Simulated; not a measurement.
Crystal: BeCo.

```
CELL_PARAMETERS angstrom
2.60600 0.00000 0.00000
0.00000 2.60600 0.00000
0.00000 0.00000 2.60600
ATOMIC_POSITIONS crystal
Co 0.50000 0.50000 0.50000
Be 0.00000 0.00000 0.00000
```

Base run:

```yaml
Program: an electronic-structure code
Functional: PBEsol
Potentials_or_basis: built-in PAW
Cutoff: 420 eV
Density_cutoff: 1680 eV
k_mesh: 10 × 10 × 10
Occupations: fermi-dirac, width 0.05 eV
Spin: collinear spin, ferromagnetic start
Starting_moments: "[2.0, 0.0] μB"
```

Its results: band gap on the k mesh none (metal or under the smearing width); pressure -8.9 GPa; net moment 0.45 μB per cell; site moments Co +0.47; Be -0.02 μB.

The run is repeated on the same cell with these changes: k mesh from 10 × 10 × 10 to 6 × 6 × 6. What comes out?

Band gap on the k mesh none (metal or under the smearing width); pressure -9.3 GPa; net moment 0.34 μB per cell; site moments Co +0.38; Be -0.02 μB.

Caveats: some runs use coarse meshes; the PAW data sets come from PBE, with cores solved anew for the run's functional, which leaves a small shift of forces and pressure; the density of states is complete only up to the lowest level of the last band computed (some runs).

Not every run made on this cell is shown here.

Cost: of two timed runs behind this (inputs of 2 atoms), the shorter needed 1.6 s of wall time and the longer 1.8 s, on 2 threads of Arm Neoverse V1 or Arm Neoverse V2. For example: PBEsol single point, 1.8 s. The hosts were shared with other jobs. The program was a development build.
